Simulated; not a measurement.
# GaSb (I-4m2): further runs

One crystal, GaSb, is run at these levels: PBE, LDA; tasks: band structure, single point, equation of state.

Everything below comes from runs of the program. Logs are shortened: lines on timing, memory, paths and dates and some standing lists are left out, and cuts for length are marked.

**1. The structure**

The structure is tetragonal, space group I-4m2 (No. 119). The conventional cell has a = 5.507 Å, b = 5.507 Å, c = 3.181 Å, α = 90.00°, β = 90.00°, γ = 90.00°. Sb (site symmetry -4m2) has 4 Ga at 2.87 Å and 2 Sb at 3.18 Å as nearest neighbours. Ga (site symmetry -4m2) has 4 Sb at 2.87 Å and 2 Ga at 3.18 Å as nearest neighbours.

Measurements of this composition are mostly on another form, of space group No. 216.

**2. Band structure, PBE**

input.yaml reads:

```yaml
crystal:
  lattice:
    - [-2.753434, 2.753434, 1.590707]
    - [2.753434, -2.753434, 1.590707]
    - [2.753434, 2.753434, -1.590707]
  atoms:
    - { symbol: Sb, position: [0.0, 0.0, 0.0] }
    - { symbol: Ga, position: [0.75, 0.25, 0.5] }
kpoints:
  mp_grid: { grid: [10, 10, 10] }
  band_path:
    path:
      - [0.0, 0.0, 0.0]
      - [0.0, 0.0, 0.5]
      - [-0.5, 0.5, 0.5]
      - [0.0, 0.0, 0.0]
      - [0.3334393767, 0.3334393767, -0.3334393767]
      - [0.25, 0.25, 0.25]
      - [0.0, 0.5, 0.0]
      - [-0.3334393767, 0.6665606233, 0.3334393767]
    npoints: 8
scf:
  occupations: { method: fermi_dirac, width: 0.05 }
hamiltonian:
  xc: pbe
  pseudopotentials: { kind: all_electron, lapw: { basis_error: 0.001 } }
output:
  forces: true
  stress: true
  eigenvalues: true
```

Potentials or basis: all-electron LAPW, scalar-relativistic.

Started as:

```bash
dft run input.yaml --threads 1 --pin off --max-ram 3072MiB --backend cpu --events-out ev --progress --plain --runs-dir out
```

What it wrote:

```text
Warning: RAYON_NUM_THREADS=1 ignored (pool sized by the plan → 1); use --threads N
LAPW: plane waves up to 7.734 Å⁻¹, error target 1.0e-3 eV per atom; small_component_spin mean_spin; Ga in spheres of 1.407 Å, 21 of its electrons in bands, Dirac shells []; Sb in spheres of 1.459 Å, 23 of its electrons in bands, Dirac shells [] (how accurate: hamiltonian.pseudopotentials.lapw.basis_error, Limitations)
Engine: dft, aarch64-unknown-linux-gnu
Pseudopotentials: kind: all_electron
Pseudopotential: Sb, LAPW, valence charge 23, lapw/all_electron/scalar/gaussian/Sb, Koelling and Harmon's equation, gaussian nucleus
Pseudopotential: Ga, LAPW, valence charge 21, lapw/all_electron/scalar/gaussian/Ga, Koelling and Harmon's equation, gaussian nucleus
Functional definition: PBE
  parameter kappa = 0.804
  parameter beta = 0.06672455060314922
  exchange = pbe_x(kappa = kappa, mu = beta*pi^2/3)
  correlation = pbe_c(beta = beta)
Crystal: 2 atoms, lattice volume = 48.239 Å³
Basis set: ecut = 227.90333219835708 eV, 367 PW (Γ), FFT grids on a1+a2, a2, a3, exchange–correlation at level 2
Bands: 27, of which v1, the nominal top of the filled ones, is band 22 counted from 1 (21 counted from 0)
Symmetry: 8 space group operations
Space group: I-4m2 (ITA 119), of the structure as read, at distance tolerance 3.6e-5 Å
k-points: 102 of 1000 (time reversal used)
Non-local potential: Sb, projectors of the file, none
Non-local potential: Ga, projectors of the file, none
Initial density: superposition of atomic densities (chi_scale 0.1, normalization cell, long waves kept (reshape's long-wave potential 0.00 eV rms))
Initial wavefunctions: plane waves of lowest kinetic energy (no species holds an atomic orbital)
Functional: x = pbe(κ = 0.804, μ = 0.2195149727645171), c = pbe(β = 0.06672455060314922)
iter 1 solved again at ethr=1.10e-4 eV; its pass at ethr=1.00e-1 eV (dr2=4.86e-2 eV) is discarded
SCF iter   1: F=—  HF=-229268.008425 eV  |F-HF|=—  |Δ(HF+E_count)|=         —  Δρ=1.17e-2  dr2=4.88e-2  ethr=1.10e-4  ⟨swp⟩=3.0  Hψ=18457  notcnv=0
preconditioner: auto → Kerker (q_TF=auto, 2.687 Å⁻¹)  [metal: Δε(μ)=0.087 eV  Ē_g=14.928 eV  σ=0.050 eV  W_gap=0.36  n_scr=16 (ndim 8)  ℏωp=22.7 eV  f_vac=0.000  D(μ)=0.56/eV (n_scr^D=0)]
SCF iter   2: F=—  HF=-229267.986617 eV  |F-HF|=—  |Δ(HF+E_count)|=   2.18e-2  Δρ=7.70e-3  dr2=2.35e-2  ethr=1.10e-4  ⟨swp⟩=2.0  Hψ=8450  notcnv=0
SCF iter   3: F=—  HF=-229267.984883 eV  |F-HF|=—  |Δ(HF+E_count)|=   1.73e-3  Δρ=5.00e-3  dr2=1.05e-2  ethr=5.33e-5  ⟨swp⟩=2.0  Hψ=8032  notcnv=0
SCF iter   4: F=—  HF=-229267.985216 eV  |F-HF|=—  |Δ(HF+E_count)|=   3.34e-4  Δρ=1.85e-3  dr2=1.75e-3  ethr=2.39e-5  ⟨swp⟩=2.0  Hψ=8052  notcnv=0
SCF iter   5: F=—  HF=-229267.985486 eV  |F-HF|=—  |Δ(HF+E_count)|=   2.69e-4  Δρ=5.84e-4  dr2=2.16e-4  ethr=3.98e-6  ⟨swp⟩=2.0  Hψ=8033  notcnv=0
SCF iter   6: F=—  HF=-229267.985406 eV  |F-HF|=—  |Δ(HF+E_count)|=   8.00e-5  Δρ=2.07e-4  dr2=2.45e-5  ethr=4.91e-7  ⟨swp⟩=2.0  Hψ=8030  notcnv=0
SCF iter   7: F=—  HF=-229267.985414 eV  |F-HF|=—  |Δ(HF+E_count)|=   8.12e-6  Δρ=7.43e-5  dr2=3.44e-6  ethr=5.57e-8  ⟨swp⟩=2.8  Hψ=8142  notcnv=0
iter 8 solved again at ethr=2.76e-10 eV; its pass at ethr=7.81e-9 eV (dr2=1.21e-7 eV) is discarded
SCF iter   8: F=—  HF=-229267.985416 eV  |F-HF|=—  |Δ(HF+E_count)|=   1.86e-6  Δρ=1.51e-5  dr2=1.22e-7  ethr=2.76e-10  ⟨swp⟩=2.0  Hψ=14073  notcnv=0
SCF iter   9: F=-229267.985416 eV  HF=-229267.985416 eV  |F-HF|=2.18e-9  |Δ(HF+E_count)|=  9.90e-10  Δρ=4.16e-6  dr2=7.93e-9  ethr=2.76e-10  ⟨swp⟩=2.0  Hψ=8030  notcnv=0
SCF 1 converged in 9 iterations: F = -229267.985416 eV  dr2 = 7.93e-9
NSCF: frozen V_eff on 57 k-points
SCF converged after 9 iterations
Free energy (F): -229267.985416 eV
Harris-Foulkes:  -229267.985416 eV  (|F-HF|=2.18e-9)
Internal energy: -229267.980620 eV  (E = F + TS)
E sigma→0 (E₀):  -229267.983018 eV
Entropy (-TS):   -0.004796 eV (-2.398 meV/atom)
Fermi energy:    12.384044 eV
--- Per-component energies (eV) ---
  E_band       = -1656.862344
  E_kinetic    = 239811.102124
  E_xc         = -6702.956876
  E_electrostatic = -462376.125868  (all electrons and nuclei)
  E_smearing   = -0.004796  (= −TS)
  E_closure    = 0.000000  (closes the sum)
  E_atoms      = -229261.009040  (free atoms, spherical and without spin; not in F)
  Σ components = -229267.985416   (vs F -229267.985416, Δ=0.00e0)
  Basis errors (estimates in eV, not in F): energy 3.7e-4 per atom: plane waves 3.3e-4 (1.8e-4 summed), levels above the bands 5.3e-66, relativity 6.8e-9, radial functions 4.3e-5, core shells 3.9e-9; eigenvalues (radial functions only) 5.2e-6; not estimated: angular momenta, meshes, grids; target (lapw.basis_error) 1.0e-3; muffin-tin radii Ga 1.407 Å, Sb 1.459 Å
--- Forces (eV/Å), atoms counted from 1 ---
  atom   1  Sb    -0.00000000     0.00000000     0.00000000
  atom   2  Ga     0.00000000    -0.00000000     0.00000000
  max |Σ_I F_I| component: 5.20e-18 eV/Å
--- Stress (GPa, compression-positive) ---
        0.465462       0.000000       0.000000
        0.000000       0.465462       0.000000
        0.000000       0.000000      -0.442798
  P = ⅓ Tr σ = 0.1627 GPa (1.627 kbar)
--- Band table (eV; the first three rows and the last of 102) ---
  k-point 0: bands = ["-131.7911", "-131.3405", "-84.7903", "-84.7443", "-84.7443", "-82.0898", "-82.0629", "-82.0629", "-16.6564", "-16.5589", "-16.5589", "-16.5466", "-16.5449", "-2.5124", "-2.4297", "-2.4251", "-2.4021", "-2.4021", "0.4565", "9.4693", "10.5398", "10.5398", "15.8519", "17.3713", "19.5082", "19.5082", "19.9138"]
  k-point 1: bands = ["-131.7911", "-131.3405", "-84.7903", "-84.7443", "-84.7443", "-82.0898", "-82.0629", "-82.0629", "-16.6564", "-16.5589", "-16.5586", "-16.5468", "-16.5443", "-2.5114", "-2.4319", "-2.4240", "-2.4022", "-2.4011", "0.5439", "8.4824", "10.6442", "11.3361", "16.3174", "17.2024", "18.7675", "19.0508", "20.0550"]
  k-point 2: bands = ["-131.7911", "-131.3405", "-84.7903", "-84.7443", "-84.7443", "-82.0898", "-82.0629", "-82.0629", "-16.6564", "-16.5591", "-16.5579", "-16.5473", "-16.5427", "-2.5089", "-2.4374", "-2.4213", "-2.4027", "-2.3987", "0.8009", "7.1061", "10.9513", "12.2311", "16.6477", "17.4931", "17.8474", "18.1664", "19.7318"]
  k-point 101: bands = ["-131.7911", "-131.3405", "-84.7903", "-84.7443", "-84.7443", "-82.0898", "-82.0629", "-82.0629", "-16.6564", "-16.5562", "-16.5562", "-16.5530", "-16.5322", "-2.5126", "-2.5050", "-2.3958", "-2.3958", "-2.3951", "3.0745", "6.5070", "7.4482", "7.4482", "15.8131", "17.3529", "22.7781", "22.7781", "25.5022"]
```

Run time: 58 s. Hardware: 1 thread of Arm Neoverse V1, shared host; peak memory 0.42 GiB.

What came out:

| Item | Value |
| --- | --- |
| Free energy | -229267.9854 eV |
| Pressure | 0.2 GPa |
| Band gap along the path | none (metal or under the smearing width) |

Levels at the corners of the path, in eV from the Fermi level:
| point | band 19 | band 20 | band 21 | band 22 | band 23 | band 24 | band 25 | band 26 |
| --- | --- | --- | --- | --- | --- | --- | --- | --- |
| Γ | -11.93 | -2.91 | -1.84 | -1.84 | 3.47 | 4.99 | 7.12 | 7.12 |
| X | -10.46 | -8.00 | 0.01 | 1.81 | 2.17 | 2.38 | 4.55 | 6.55 |
| M | -9.31 | -5.88 | -4.94 | -4.94 | 3.43 | 4.97 | 10.39 | 10.39 |
| Γ | -11.93 | -2.91 | -1.84 | -1.84 | 3.47 | 4.99 | 7.12 | 7.12 |
| Z | -8.19 | -4.85 | -3.33 | -3.33 | -2.97 | 3.90 | 6.12 | 6.12 |
| P | -8.02 | -5.27 | -4.33 | -3.07 | 3.69 | 3.75 | 4.37 | 4.94 |
| N | -8.30 | -5.59 | -2.43 | -1.47 | -1.12 | 2.43 | 3.29 | 5.15 |
| Z1 | -8.19 | -4.85 | -3.33 | -3.33 | -2.97 | 3.90 | 6.12 | 6.12 |

Caveat: spin-orbit coupling is left out, which moves the levels of the heavy elements.

**3. Single point, LDA, 22.67 Å³/atom (volume scaled by 0.94)**

input.yaml reads:

```yaml
crystal:
  lattice:
    - [-2.6972256977, 2.6972256977, 1.5582344802]
    - [2.6972256977, -2.6972256977, 1.5582344802]
    - [2.6972256977, 2.6972256977, -1.5582344802]
  atoms:
    - { symbol: Sb, position: [0.0, 0.0, 0.0] }
    - { symbol: Ga, position: [0.75, 0.25, 0.5] }
kpoints:
  mp_grid: { grid: [10, 10, 10] }
scf:
  occupations: { method: fermi_dirac, width: 0.05 }
hamiltonian:
  xc: lda
  pseudopotentials: { kind: all_electron, lapw: { basis_error: 0.001 } }
output:
  forces: true
  stress: true
  eigenvalues: true
```

Potentials or basis: all-electron LAPW, scalar-relativistic.

Started as:

```bash
dft run input.yaml --threads 1 --pin off --max-ram 3072MiB --backend cpu --events-out ev --progress --plain --runs-dir out
```

What it wrote:

```text
Warning: RAYON_NUM_THREADS=1 ignored (pool sized by the plan → 1); use --threads N
LAPW: plane waves up to 7.950 Å⁻¹, error target 1.0e-3 eV per atom; small_component_spin mean_spin; Ga in spheres of 1.378 Å, 21 of its electrons in bands, Dirac shells []; Sb in spheres of 1.429 Å, 23 of its electrons in bands, Dirac shells [] (how accurate: hamiltonian.pseudopotentials.lapw.basis_error, Limitations)
Engine: dft, aarch64-unknown-linux-gnu
Pseudopotentials: kind: all_electron
Pseudopotential: Sb, LAPW, valence charge 23, lapw/all_electron/scalar/gaussian/Sb, Koelling and Harmon's equation, gaussian nucleus
[... 48 lines left out ...]
  max |Σ_I F_I| component: 5.20e-18 eV/Å
--- Stress (GPa, compression-positive) ---
       -0.794126       0.000000       0.000000
        0.000000      -0.794126       0.000000
        0.000000       0.000000      -1.598104
  P = ⅓ Tr σ = -1.0621 GPa (-10.621 kbar)
--- Band table (eV; the first three rows and the last of 102) ---
  k-point 0: bands = ["-130.5467", "-129.7504", "-83.7023", "-83.6582", "-83.6582", "-80.9863", "-80.9642", "-80.9642", "-15.8336", "-15.7114", "-15.7114", "-15.7108", "-15.7056", "-1.8949", "-1.8067", "-1.8020", "-1.7648", "-1.7648", "0.7042", "10.2800", "11.1458", "11.1458", "16.5838", "18.4303", "20.5295", "20.5295", "20.9346"]
  k-point 1: bands = ["-130.5467", "-129.7504", "-83.7023", "-83.6582", "-83.6582", "-80.9863", "-80.9642", "-80.9642", "-15.8336", "-15.7115", "-15.7111", "-15.7110", "-15.7048", "-1.8934", "-1.8095", "-1.8007", "-1.7651", "-1.7636", "0.7969", "9.1414", "11.2575", "12.0740", "17.0794", "18.2401", "19.7683", "20.0544", "21.0446"]
  k-point 2: bands = ["-130.5467", "-129.7504", "-83.7023", "-83.6582", "-83.6582", "-80.9863", "-80.9642", "-80.9642", "-15.8335", "-15.7117", "-15.7117", "-15.7101", "-15.7026", "-1.8898", "-1.8166", "-1.7975", "-1.7656", "-1.7606", "1.0705", "7.6595", "11.5861", "13.0200", "17.6158", "18.3763", "18.8301", "19.0901", "20.6688"]
  k-point 101: bands = ["-130.5467", "-129.7504", "-83.7024", "-83.6582", "-83.6582", "-80.9863", "-80.9642", "-80.9642", "-15.8336", "-15.7195", "-15.7078", "-15.7078", "-15.6883", "-1.9154", "-1.8845", "-1.7650", "-1.7571", "-1.7571", "3.5947", "7.0254", "7.8572", "7.8572", "16.7112", "18.2244", "24.0639", "24.0639", "26.8656"]
```

It took 52 s on 1 thread of Arm Neoverse V1, shared host; peak memory 0.41 GiB.

What came out:

- Free energy: -229043.5676 eV
- Pressure: -1.1 GPa
- Band gap on the k mesh: none (metal or under the smearing width)

**4. Single point, LDA, 23.15 Å³/atom (volume scaled by 0.96)**

Edit input.yaml of step 3 so:

```diff
@@ -2,5 +2,5 @@
   lattice:
-    - [-2.6972256977, 2.6972256977, 1.5582344802]
-    - [2.6972256977, -2.6972256977, 1.5582344802]
-    - [2.6972256977, 2.6972256977, -1.5582344802]
+    - [-2.7162208707, 2.7162208707, 1.569208324]
+    - [2.7162208707, -2.7162208707, 1.569208324]
+    - [2.7162208707, 2.7162208707, -1.569208324]
   atoms:
```

Started as:

```bash
dft run input.yaml --threads 1 --pin off --max-ram 3072MiB --backend cpu --events-out ev --progress --plain --runs-dir out
```

It took 52 s on 1 thread of Arm Neoverse V1, shared host; peak memory 0.41 GiB.

Results (log left out):

```yaml
Free_energy: -229043.5575 eV
Pressure: -2.3 GPa
Band_gap_on_the_k_mesh: none (metal or under the smearing width)
```

**5. Single point, LDA, 23.64 Å³/atom (volume scaled by 0.98)**

Edit input.yaml of step 4 so:

```diff
@@ -2,5 +2,5 @@
   lattice:
-    - [-2.7162208707, 2.7162208707, 1.569208324]
-    - [2.7162208707, -2.7162208707, 1.569208324]
-    - [2.7162208707, 2.7162208707, -1.569208324]
+    - [-2.7349540204, 2.7349540204, 1.5800307924]
+    - [2.7349540204, -2.7349540204, 1.5800307924]
+    - [2.7349540204, 2.7349540204, -1.5800307924]
   atoms:
```

Started as:

```bash
dft run input.yaml --threads 1 --pin off --max-ram 3072MiB --backend cpu --events-out ev --progress --plain --runs-dir out
```

Wall time 52 s (1 thread of Arm Neoverse V1, shared host); peak memory 0.41 GiB.

Results (log left out):

* Free energy: -229043.5406 eV
* Pressure: -3.3 GPa
* Band gap on the k mesh: none (metal or under the smearing width)

**6. Single point, LDA, 24.12 Å³/atom**

Edit input.yaml of step 5 so:

```diff
@@ -2,5 +2,5 @@
   lattice:
-    - [-2.7349540204, 2.7349540204, 1.5800307924]
-    - [2.7349540204, -2.7349540204, 1.5800307924]
-    - [2.7349540204, 2.7349540204, -1.5800307924]
+    - [-2.753434, 2.753434, 1.590707]
+    - [2.753434, -2.753434, 1.590707]
+    - [2.753434, 2.753434, -1.590707]
   atoms:
```

Potentials or basis: all-electron LAPW, scalar-relativistic.

Started as:

```bash
dft run input.yaml --threads 1 --pin off --max-ram 3072MiB --backend cpu --events-out ev --progress --plain --runs-dir out
```

It took 51 s on 1 thread of Arm Neoverse V1, shared host; peak memory 0.4 GiB.

It converged, with:

| Property | Result |
| --- | --- |
| Free energy | -229043.5176 eV |
| Pressure | -4.3 GPa |
| Band gap on the k mesh | none (metal or under the smearing width) |

**7. Single point, LDA, 24.60 Å³/atom (volume scaled by 1.02)**

Edit input.yaml of step 6 so:

```diff
@@ -2,5 +2,5 @@
   lattice:
-    - [-2.753434, 2.753434, 1.590707]
-    - [2.753434, -2.753434, 1.590707]
-    - [2.753434, 2.753434, -1.590707]
+    - [-2.7716691937, 2.7716691937, 1.6012417905]
+    - [2.7716691937, -2.7716691937, 1.6012417905]
+    - [2.7716691937, 2.7716691937, -1.6012417905]
   atoms:
```

Started as:

```bash
dft run input.yaml --threads 1 --pin off --max-ram 3072MiB --backend cpu --events-out ev --progress --plain --runs-dir out
```

Wall time 50 s (1 thread of Arm Neoverse V1, shared host); peak memory 0.4 GiB.

Results (log left out):

```yaml
Free_energy: -229043.4893 eV
Pressure: -5.1 GPa
Band_gap_on_the_k_mesh: none (metal or under the smearing width)
```

**8. Single point, LDA, 25.08 Å³/atom (volume scaled by 1.04)**

Edit input.yaml of step 7 so:

```diff
@@ -2,5 +2,5 @@
   lattice:
-    - [-2.7716691937, 2.7716691937, 1.6012417905]
-    - [2.7716691937, -2.7716691937, 1.6012417905]
-    - [2.7716691937, 2.7716691937, -1.6012417905]
+    - [-2.7896675499, 2.7896675499, 1.6116397558]
+    - [2.7896675499, -2.7896675499, 1.6116397558]
+    - [2.7896675499, 2.7896675499, -1.6116397558]
   atoms:
```

Started as:

```bash
dft run input.yaml --threads 1 --pin off --max-ram 3072MiB --backend cpu --events-out ev --progress --plain --runs-dir out
```

Run time: 50 s. Hardware: 1 thread of Arm Neoverse V1, shared host; peak memory 0.4 GiB.

The run converged. Its results:

```
Free energy            : -229043.4563 eV
Pressure               : -5.8 GPa
Band gap on the k mesh : none (metal or under the smearing width)
```

**9. Single point, LDA, 25.57 Å³/atom (volume scaled by 1.06)**

Edit input.yaml of step 8 so:

```diff
@@ -2,5 +2,5 @@
   lattice:
-    - [-2.7896675499, 2.7896675499, 1.6116397558]
-    - [2.7896675499, -2.7896675499, 1.6116397558]
-    - [2.7896675499, 2.7896675499, -1.6116397558]
+    - [-2.8074366121, 2.8074366121, 1.6219052539]
+    - [2.8074366121, -2.8074366121, 1.6219052539]
+    - [2.8074366121, 2.8074366121, -1.6219052539]
   atoms:
```

Potentials or basis: all-electron LAPW, scalar-relativistic.

Started as:

```bash
dft run input.yaml --threads 1 --pin off --max-ram 3072MiB --backend cpu --events-out ev --progress --plain --runs-dir out
```

Run time: 50 s. Hardware: 1 thread of Arm Neoverse V1, shared host; peak memory 0.4 GiB.

The run converged. Its results:

```yaml
Free_energy: -229043.4191 eV
Pressure: -6.5 GPa
Band_gap_on_the_k_mesh: none (metal or under the smearing width)
```

**10. Equation of state, LDA**

No new run: the results of the series are fitted here.

What came out:

```
Equilibrium volume                        : 22.29 Å³/atom (rough: see the caveat)
Bulk modulus at fixed shape and positions : 65 GPa (rough)
```

Energy against volume, from the lowest point:
```csv
volume (Å³/atom),energy (meV/atom)
22.672,0.00
23.155,5.06
23.637,13.53
24.120,25.01
24.602,39.17
25.084,55.68
25.567,74.26
```

Caveat: the minimum lies near or beyond the end of the volumes run; the cell was scaled at fixed shape and fractional positions, which overstates the stiffness of a crystal with free parameters, most of all of layers and chains.
